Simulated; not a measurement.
## TiO$_{2}$: strain energy, fitted

TiO$_{2}$, P4_2/mnm, a = 4.597 Å, c = 2.993 Å. The compound has several low-lying forms, and this is one of them. The program: r2SCAN+U, PAW, 500 eV, Γ-centred 6×6×8 mesh on 6 atoms, Gaussian smearing 0.02 eV; U_eff Ti 4.00 eV; no spin polarisation. Series: biaxial strain in the a-b plane, c and atoms relaxed; x is the strain in per cent. y is the free energy over the unstrained cell, V0 = 10.544 Å³/atom.

```
x (%) y (meV/atom)
 -4.5         56.60
 -3.0         24.51
 -1.5          5.95
  0.0          0.00
  1.5             ?
  3.0         21.42
  4.5         46.13
```

Question: Fit y = c2 x² + c3 x³ to the other rows, turn c2 into a modulus, and predict the missing energy.

Answer: Least squares on the rows shown. y = 2.5391 x² − 0.057438 x³. In eV per unit strain² c2 is 25.39; M is the biaxial modulus (E = M V0 ε²): 25.39 × 160.2 / (10.544) = 386 GPa. At x = 1.5 the fit asked for gives 5.52 meV/atom. The run gave 5.58 meV/atom, so the fit is 0.06 meV/atom too low, within the rms miss on the fitted rows (0.08 meV/atom).

Cost: 7 runs of about 9.4 core-minutes in all, on Arm Neoverse V1 (shared hosts).